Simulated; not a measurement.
**Al2Ru (Fddd) at 2 levels of theory**

One geometry, relaxed with PBE; plane waves with PAW potentials, scalar-relativistic. No spin polarisation. Gaps are the least over mesh and band path; pressure is positive in compression.

```
Al Ru
1.0
     0.00000    4.02632    4.41770
     2.36907    0.00000    4.41770
     2.36907    4.02632    0.00000
Al Ru
4 2
Direct
  0.07901 0.42099 0.07901
  0.42099 0.07901 0.42099
  0.17099 0.82901 0.17099
  0.82901 0.17099 0.82901
  0.75000 0.75000 0.75000
  0.50000 0.50000 0.50000
```

```csv
level,cutoff (eV),k mesh,gap (eV),pressure (GPa)
PBE,420,10×10×10,0.08,0.0
```

**Question.** What comes out on the same cell with r2SCAN?

**Answer.**
```csv
level,cutoff (eV),k mesh,gap (eV),pressure (GPa)
r2SCAN,500,10×10×10,0.16,-3.8
```

It was relaxed from a Materials Project cell.

Cost: 3 of the runs behind this (inputs of 6 atoms) took 87 s to 4 min of wall time each, on one thread of Intel Xeon Platinum 8259CL (Skylake/Cascade Lake). The hosts were shared, and the program was a development build.
